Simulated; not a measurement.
Theory: DFT PBE, scalar-relativistic, plane waves, PAW. All cells share a 420 eV cutoff and Γ-centred k meshes spaced at most about 0.3 Å⁻¹ (about 0.25 or finer for metals, 2π included). Spin is collinear.

Temperature and zero-point effects are left out.

Two relaxed structures of YbPO₄:

A. (parallel moments up to 0.8 μB)

Space group Cmcm (No. 63). a = 5.414 Å, b = 8.282 Å, c = 7.324 Å, α = 90.00°, β = 90.00°, γ = 90.00°
```json
{"atom": "Yb", "site": "4a", "symmetry": "2/m..", "x": "0.0000", "y": "0.0000", "z": "0.0000"}
{"atom": "P", "site": "4c", "symmetry": "m2m", "x": "0.5000", "y": "0.8583", "z": "0.2500"}
{"atom": "O", "site": "8g", "symmetry": "..m", "x": "0.2622", "y": "0.9677", "z": "0.2500"}
{"atom": "O", "site": "8f", "symmetry": "m..", "x": "0.5000", "y": "0.7579", "z": "0.0741"}
```

B. (parallel moments up to 0.8 μB)

Space group Cmcm (No. 63). a = 6.953 Å, b = 6.152 Å, c = 6.922 Å, α = 90.00°, β = 90.00°, γ = 90.00°
| atom | site | symmetry | x | y | z |
| --- | --- | --- | --- | --- | --- |
| Yb | 4c | m2m | 0.5000 | 0.8666 | 0.2500 |
| P | 4c | m2m | 0.5000 | 0.3557 | 0.2500 |
| O | 8f | m.. | 0.5000 | 0.1996 | 0.4269 |
| O | 8g | ..m | 0.1788 | 0.9952 | 0.7500 |

Task: Which form is favoured at zero pressure, and by what margin per atom?

Result: B is lower, by 25 meV/atom. A has space group Cmcm (No. 63), 13.7 Å³/atom and no gap on its mesh; B has space group Cmcm (No. 63), 12.3 Å³/atom and no gap. Counting O atoms around P and Yb (those within 1.25 times the shortest such distance or 1.15 times the sum of covalent radii), A has Yb 6, P 4 and B has Yb 8, P 4. The denser one is the lower, and pressure would at first widen the difference. Both come from invented guesses. The lowest form computed isn't among them: it has the zircon type, space group I4_1/amd (No. 141), 12.1 Å³/atom, is reached from a cell as deposited in COD and lies 25 meV/atom below the best shown.

For metals, differences of a few meV/atom aren't resolved. In such compounds of Yb a zero gap at this level may well be an artefact, since no Hubbard U is applied. The magnetic state reached may not be the lowest. Cells relaxed within their symmetry can be saddle points. Some candidate types were left out of the draw beforehand, so a known form may be missing.
